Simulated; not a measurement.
## InP (P6_3mc), a vibration from a frozen displacement

These are results of DFT PBE, scalar-relativistic, plane waves, PAW, not measurements. Cutoff 420 eV, Γ-centred 9×9×6 k-points, Gaussian smearing of 0.05 eV. No spin polarisation. Energies are free energies at this smearing, counted from the undisturbed cell; pressure is positive in compression.

Reference structure (relaxed at this level; this wurtzite form isn't the usual structure):

```xyz
4
Lattice="4.2075 0.0000 0.0000 -2.1037 3.6438 0.0000 0.0000 0.0000 6.9021" Properties=species:S:1:pos:R:3 pbc="T T T"
In    2.1037    1.2146    3.4517
In    0.0000    2.4292    0.0007
P     2.1037    1.2146    6.0387
P     0.0000    2.4292    2.5876
```

Atom 1 (In) is moved by x along the Cartesian unit vector (0.577, 0.577, 0.577); the cell and all other atoms stay fixed. The cell's volume is 105.82 Å³; the moved atoms weigh 114.818 u together and the others 176.766 u.

| x (Å) | ΔE (meV/cell) | total force on the moved atoms along the move (eV/Å) | pressure (GPa) |
| --- | --- | --- | --- |
| -0.1000 | 39.04 | 0.7841 | 0.1264 |
| -0.0600 | 14.00 | 0.4682 | 0.0427 |
| 0.0000 | 0.00 | -0.0002 | -0.0113 |
| 0.0400 | 6.16 | -0.3072 | -0.0002 |
| 0.0800 | 24.50 | -0.6086 | 0.0479 |

Question: What frequency belongs to this motion?

Answer: The force constant is k = −dF/dx = 7.727 eV/Å², from the parabola through x = -0.0600, 0 and 0.0400. In every cell the moved atoms swing against the rest, so the mass is μ = m₁m₂/(m₁ + m₂) = 69.606 u, and ν̃ = 521.5 cm⁻¹ × √(|k|/μ) = 174 cm⁻¹. The pattern needn't be a normal mode: ν̃² is then a weighted mean of the squared nonzero frequencies at the zone centre of this cell, taken without macroscopic field, so it lies between the lowest and the highest of them.

Question: How far does the harmonic law reach?

Answer: At x = -0.100 Å, kx²/2 = 38.63 meV against the computed 39.04 meV (+1.0 %): the well is still close to harmonic there.

Cost: 5 runs of about 3.7 core-minutes in all, on Arm Neoverse V2 (shared hosts).

The restoring force is that of a stiff, partly covalent tetrahedral In–P framework, but it is slightly lopsided. The well is steeper than the parabola at both negative displacements and shallower at both positive ones, the signature of a cubic term. The geometry accounts for the sign: negative x drives In most directly against one of its P neighbours, and bond compression stiffens faster than stretching.

The 174 cm⁻¹ shouldn't be read as the optical phonon of InP, which lies well higher. There the In and P sublattices beat against each other, whereas here one In also moves against the other In. This mixes in the soft, In-dominated modes that the doubled wurtzite cell folds back from the zinc-blende zone boundary.

Pressure rises above its starting value on both sides, so the displaced lattice pushes outward. This suggests that the force constant for this motion falls as the cell expands, as is usual for bond-stretching vibrations.
